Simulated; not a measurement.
**Two states of GdTiGe**

```
Gd Ge Ti
1.0
    -2.05814    2.05814    7.83127
     2.05814   -2.05814    7.83127
     2.05814    2.05814   -7.83127
Gd Ge Ti
2 2 2
Cartesian
  0.0000 0.0000 5.0935
  0.0000 0.0000 10.5691
  0.0000 0.0000 1.9014
  0.0000 0.0000 13.7611
  2.0581 0.0000 0.0000
  0.0000 2.0581 0.0000
```

Method: PBE; PAW, plane waves to 420 eV, 6×6×6 Γ-centred mesh, fermi-dirac occupations (width 0.0151 eV), atoms fixed.

State A: Gd1 down, Gd2 up, Ti5 down, Ti6 down (collinear spin). State B: Gd1 up, Gd2 up, Ti5 up, Ti6 up (collinear spin).

Question: Compare the two self-consistent states.

Answer: State B is lower by 34.7 meV an atom at zero smearing.

| state | free energy (meV/atom) | largest moment in a small sphere (μB) | net moment (μB/cell) | gap on mesh (eV) | pressure (GPa) | largest force (eV/Å) |
| --- | --- | --- | --- | --- | --- | --- |
| A | 34.8 | 7.23 | 3.40 | metal | -1.8 | 0.15 |
| B | 0.0 | 7.21 | 17.48 | metal | -2.0 | 0.22 |

Origin: a database entry at a rescaled volume. Caveats: the k mesh is coarse if the cell is a metal; f shells without a U or exact exchange are poorly placed.

Of two timed runs behind this (inputs of 6 atoms), the shorter needed 4.1 min of wall time and the longer 6.4 min, on one thread (processor not recorded). The program was a development build.
